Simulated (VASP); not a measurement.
# InHg (R-3m) in VASP: single point with r2SCAN

Aim: the single point of InHg with r2SCAN.

Program: VASP 6.6.1. These are calculated values, not measurements. Logs are shortened: lines on timing, memory, paths and dates and some standing lists are left out, and cuts for length are marked.

## (1) The crystal as given

Symmetry: R-3m, No. 166, trigonal system. Conventional cell: a = 3.572 Å, b = 3.572 Å, c = 13.168 Å, α = 90.00°, β = 90.00°, γ = 120.00°. Around In (site symmetry -3m) lie 6 Hg at 3.01 Å. Hg (site symmetry -3m) has 6 In at 3.01 Å as nearest neighbours.

## (2) Single point, r2SCAN

Contents of POSCAR:

```
InHg
1.0
    1.7860015713      1.0311484880      4.3893300000
   -1.7860015713      1.0311484880      4.3893300000
    0.0000000000     -2.0622969760      4.3893300000
In Hg
1 1
Direct
    0.5000000000      0.5000000000      0.5000000000
    0.0000000000      0.0000000000      0.0000000000
```

Contents of INCAR.step1:

```
SYSTEM = InHg
PREC = Accurate
ENCUT = 520
ISMEAR = 0
SIGMA = 0.1
LREAL = .FALSE.
LASPH = .TRUE.
NELM = 100
NBANDS = 20
GGA = PE
ALGO = Normal
EDIFF = 1E-4
LWAVE = .TRUE.
LCHARG = .FALSE.
```

Contents of INCAR.step2:

```
SYSTEM = InHg
PREC = Accurate
ENCUT = 520
EDIFF = 1E-7
ISMEAR = 0
SIGMA = 0.1
LREAL = .FALSE.
LASPH = .TRUE.
NELM = 100
ALGO = Normal
ISIF = 2
LWAVE = .FALSE.
LCHARG = .FALSE.
METAGGA = R2SCAN
LMIXTAU = .TRUE.
NBANDS = 20
ISTART = 1
```

Contents of KPOINTS:

```
Automatic mesh
0
G
  6 6 6
  0 0 0
```

Potentials or basis: VASP PAW PBE potentials, release 64 (In_d, Hg).

Launch:

```bash
cat potpaw_PBE.64/In_d/POTCAR potpaw_PBE.64/Hg/POTCAR > POTCAR
cp INCAR.step1 INCAR
mpirun -np 1 vasp_std > vasp.out
cp INCAR.step2 INCAR
mpirun -np 1 vasp_std > vasp.out
```

OUTCAR:

```text
SYSTEM = InHg
   PREC = Accurate
   ENCUT = 520
   EDIFF = 1E-7
   ISMEAR = 0
   LREAL = .FALSE.
   LASPH = .TRUE.
   NELM = 100
   ISIF = 2
   METAGGA = R2SCAN
   ISTART = 1

 ion  position               nearest neighbor table
   1  0.500  0.500  0.500-   2 3.01   2 3.01   2 3.01   2 3.01   2 3.01   2 3.01
   2  0.000  0.000  0.000-   1 3.01   1 3.01   1 3.01   1 3.01   1 3.01   1 3.01

  LATTYP: Found a trigonal (rhomboedric) cell.
 ALAT       =     4.8496687171
 COS(alpha) =     0.7287501396

  Lattice vectors:

 A1 = (   1.7860015713,   1.0311484880,   4.3893300000)
 A2 = (  -1.7860015713,   1.0311484880,   4.3893300000)
 A3 = (   0.0000000000,  -2.0622969760,   4.3893300000)

Analysis of symmetry for initial positions (statically):
=====================================================================
 Subroutine PRICEL returns:
 Original cell was already a primitive cell.

 Routine SETGRP: Setting up the symmetry group for a
 trigonal (rhombohedral) supercell.

 Subroutine GETGRP returns: Found 12 space group operations
 (whereof 12 operations were pure point group operations)
 out of a pool of 12 trial point group operations.

The static configuration has the point symmetry D_3d.

Analysis of symmetry for dynamics (positions and initial velocities):
=====================================================================
 Subroutine PRICEL returns:
 Original cell was already a primitive cell.

 Routine SETGRP: Setting up the symmetry group for a
 trigonal (rhombohedral) supercell.

 Subroutine GETGRP returns: Found 12 space group operations
 (whereof 12 operations were pure point group operations)
 out of a pool of 12 trial point group operations.

The dynamic configuration has the point symmetry D_3d.

 Subroutine INISYM returns: Found 12 space group operations
 (whereof 12 operations are pure point group operations),
 and found     1 'primitive' translations

----------------------------------------------------------------------------------------

                                     Primitive cell

  volume of cell :      48.5012

  direct lattice vectors                    reciprocal lattice vectors
     1.786001571  1.031148488  4.389330000     0.279954961  0.161632072  0.075941734
[... 81 lines left out ...]
   LNONCOLLINEAR =      F non collinear calculations
   LSORBIT =      F    spin-orbit coupling
   LASPH  =      T    aspherical Exc in radial PAW
   ENCUT  =  520.0 eV  38.22 Ry    6.18 a.u.   9.02  9.02  9.02*2*pi/ulx,y,z
   NELM   =    100;   NELMIN=  2; NELMDL=  0     # of ELM steps
   EDIFF  = 0.1E-06   stopping-criterion for ELM
   LREAL  =      F    real-space projection
   EDIFFG = 0.1E-05   stopping-criterion for IOM
   NSW    =      0    number of steps for IOM
   IBRION =     -1    ionic relax: 0-MD 1-quasi-New 2-CG
   NFREE  =      0    steps in history (QN), initial steepest desc. (CG)
   ISIF   =      2    stress and relaxation
   ISYM   =      2    0-nonsym 1-usesym 2-fastsym
   POTIM  = 0.5000    time-step for ionic-motion
   TEBEG  =    0.0;   TEEND  =   0.0 temperature during run
   PSTRESS=    0.0 pullay stress
   NELECT =      25.0000    total number of electrons
   NUPDOWN=      -1.0000    fix difference up-down
   EMIN   =  10.00;   EMAX   =-10.00  energy-range for DOS
   EFERMI =   0.00;   METHOD = LEGACY
   ISMEAR =     0;   SIGMA  =   0.10  broadening in eV -4-tet -1-fermi 0-gaus
   EFERMI_NEDOS =   21; number of points for ismear=-14 and -15
   IALGO  =     38    algorithm
   IMIX   =      4    mixing-type and parameters
     AMIX     =   0.40;   BMIX     =  1.00
     AMIX_MAG =   1.60;   BMIX_MAG =  1.00
  volume/ion in A,a.u.               =      24.25       163.65
  Fermi-wavevector in a.u.,A,eV,Ry     =   1.312615  2.480482 23.442264  1.722958
  Thomas-Fermi vector in A             =   2.442995
   LORBIT       =      0    0 simple, 1 ext, 2 COOP (PROOUT), +10 PAW based schemes
   METAGGA = R2SCAN    functional components
   LHFCALC =     F    Hartree Fock is set to
   AEXX    =    0.0000 exact exchange contribution
   IVDW    =     0    specifies the selected vdW correction
   LEPSILON=     F    determine dielectric tensor
   LRPA    =     F    only Hartree local field effects (RPA)
 non-spin polarized calculation
 Gauss-broadening in eV      SIGMA  =   0.10
  energy-cutoff  :      520.00
  volume of cell :       48.50
 maximum number of plane-waves:      1342
   NGX = 17   NGY = 17   NGZ = 17

 number of electron      24.9999996 magnetization

 Free energy of the ion-electron system (eV)
  ---------------------------------------------------
  ext. energy  EPLUGINS =         0.00000000
  ---------------------------------------------------
  free energy    TOTEN  =       -71.96318766 eV

  energy without entropy =      -71.96159991  energy(sigma->0) =      -71.96239379

 E-fermi :   5.6227     XC(G=0): -11.3857

 val. band max:        5.5051276072   @ k =  -0.1667   0.3333   0.1667
 cond. band min:       5.7402989968   @ k =  -0.3333   0.5000   0.1667
 fundamental gap:      0.2351713896
 Fermi energy:         5.6226932922

 k-point     1 :       0.0000    0.0000    0.0000
  band No.  band energies     occupation
      1      -9.7635      2.00000
      2      -9.7490      2.00000
      3      -9.7490      2.00000
      4      -9.6540      2.00000
      5      -9.6540      2.00000
      6      -4.5704      2.00000
[... 541 lines left out ...]
     19      16.6568      0.00000
     20      19.8891      0.00000

 [... further k-points ...]

------------------------ aborting loop because EDIFF is reached ----------------------------------------

  FORCE on cell =-STRESS in cart. coord.  units (eV):
  Direction    XX          YY          ZZ          XY          YZ          ZX
  --------------------------------------------------------------------------------------
  -------------------------------------------------------------------------------------
  Total        0.8104670      0.8104670      0.2690867      0.0000000      0.0000000      0.0000000
  in kB       26.7727745     26.7727745      8.8889449      0.0000000      0.0000000      0.0000000
  external PRESSURE =      20.8114980 kB  Pullay stress =       0.0000000 kB

 VOLUME and BASIS-vectors are now :
 -----------------------------------------------------------------------------
  energy-cutoff  :      520.00
  volume of cell :       48.50
      direct lattice vectors                 reciprocal lattice vectors
     1.786001571  1.031148488  4.389330000     0.279954961  0.161632072  0.075941734
    -1.786001571  1.031148488  4.389330000    -0.279954961  0.161632072  0.075941734
     0.000000000 -2.062296976  4.389330000     0.000000000 -0.323264144  0.075941734

 POSITION                                       TOTAL-FORCE (eV/Angst)
 -----------------------------------------------------------------------------------
      0.00000      0.00000      6.58399        -0.000000      0.000000      0.000000
      0.00000      0.00000      0.00000         0.000000      0.000000     -0.000000
 -----------------------------------------------------------------------------------
    total drift:                                0.000000     -0.000000      0.000000

  FREE ENERGIE OF THE ION-ELECTRON SYSTEM (eV)
  ---------------------------------------------------
  free  energy   TOTEN  =       -71.9631876644 eV

  energy  without entropy=      -71.9615999096  energy(sigma->0) =      -71.96239379
```

Run time: 87 s. Hardware: 1 thread of Intel Xeon Platinum 8488C (Sapphire Rapids), shared host; peak memory 0.23 GiB.

What came out:

- Free energy: -71.9632 eV
- Pressure: 2.1 GPa
- Band gap on the k mesh: none (metal or under the smearing width)

Levels at points of the mesh, in eV from the Fermi level:
```
           k point  band 10  band 11  band 12  band 13  band 14  band 15
(0.00, 0.00, 0.00)    -7.46    -7.46    -1.24     0.55     6.80     6.80
(0.50, 0.00, 0.00)    -7.14    -5.19    -4.66     2.04     2.12     5.54
(0.50, 0.50, 0.00)    -7.13    -4.07    -3.35    -1.41    -0.58     2.78
(0.50, 0.50, 0.50)    -7.53    -7.53    -7.33     8.05     8.05     8.80
```

Caveat: the PAW data sets were made with another functional, which shifts forces and pressure a little. Spin-orbit coupling is left out, which matters for the levels of Hg.
